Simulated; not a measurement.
**Notes on YSi2Ru2**

```yaml
crystal:
  lattice:
    - [0.00000, 4.18098, 0.00000]
    - [4.18098, 0.00000, 0.00000]
    - [2.09049, 2.09049, -4.79756]
  atoms:
    - { symbol: Y, position: [0.00000, 0.00000, 0.00000] }
    - { symbol: Ru, position: [0.75000, 0.25000, 0.50000] }
    - { symbol: Ru, position: [0.25000, 0.75000, 0.50000] }
    - { symbol: Si, position: [0.37500, 0.37500, 0.25000] }
    - { symbol: Si, position: [0.62500, 0.62500, 0.75000] }
```

Single point with PBE, spin-orbit coupling. Cutoff 420 eV, PAW datasets, 6×6×6 Γ-centred k mesh, fermi-dirac filling (width 0.1 eV).

The state carries no moments; the state need not be the lowest.

Is there a gap?

It is a metal, with about 2.6 states/eV a cell as the mean within 0.25 eV of the Fermi level, mostly Ru d (54 %), Y d (23 %) and Si p (13 %).

How is the charge shared?

Bader charges in e: Y +1.71, Si +0.08, Ru -0.93. In the mean Y gives up most and Ru takes most.

Where is the largest force?

The largest is on Si4 (and as large on other atoms): 1.05 eV/Å, components (0.00, 0.00, -1.05). It makes 180° with the line to a nearest neighbour, Si5 at 2.40 Å, pointing away from it.

Is the cell too large or too small?

The pressure is -1.9 GPa (compression positive), so with the atoms held at these fractions the cell would first shrink; the forces are large, so a full relaxation may end otherwise. The principal stresses -2.9, -2.9, -0.1 GPa differ, so its shape would change too.

What is the formation energy?

-0.89 eV an atom against the elements' usual phases (free molecules for gases, crystals otherwise, with no correction for O₂ or N₂), so it is bound against them; other compounds may still compete. Relaxing would lower it.

Origin: a database entry at a rescaled volume. Caveats: the SCF threshold is loose for a stress.

Time and hardware: the run behind this (5 atoms in its input) took 2.5 min (wall time) on 2 threads (processor not recorded). The program was a development build.
